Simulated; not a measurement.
A crystal relaxed with r2SCAN+rVV10 has space group R-3:H (No. 148) and a = 7.493 Å, c = 20.809 Å.

```json
{"atom": "Y", "site": "6c", "x": "0.6667", "y": "0.3333", "z": "0.1670"}
{"atom": "Xx", "site": "18f", "x": "0.3325", "y": "0.3247", "z": "0.2508"}
```

The r2SCAN gap is indirect, 3.11 eV (Γ to L), below the direct gap of 3.34 eV at L. A second conduction valley, at F, lies only 28 meV higher, so their order isn't settled. HSE06 gives an indirect gap of 3.66 eV, from Γ to L; the least direct gap is 3.92 eV at L. A second conduction valley, at F, lies only 13 meV higher, so their order isn't settled. Meshes: r2SCAN 4×4×4, HSE06 2×2×2. r2SCAN's ε∞ is 4.3 along x and y, 3.9 along z.

**Question.** Which element is Xx?
A. I
B. Cl
C. Br
D. H

**Answer.** A. Xx is I: YI3 (from a published structure). Y is surrounded by 6 I at 3.03 Å; I is surrounded by 2 Y at 3.03 Å.

Computed at 0 K without zero-point motion; spin polarisation is off.

No spin-orbit coupling is included; it can move band edges with weight on the heavy atoms by tenths of an eV.

The meshes of the hybrids are coarse, so their gaps aren't converged to the digits shown.

For a response run the program warns that the ground state's bands aren't all converged, so ε∞ carries an extra error.

Timing: 7 timed runs behind this (inputs of 8 atoms) took 20 s to 3.1 min of wall time each (median 48 s), on 2 threads of AMD EPYC 7R13 (Zen 3), plus one NVIDIA H100 GPU for 3 of the runs. Of these: r2SCAN single point, 21 s on 2 threads; r2SCAN+rVV10 relaxation, 2.2 min on 2 threads. This isn't a like-for-like benchmark. The hosts were shared, so the times are rough. The program was a development build.
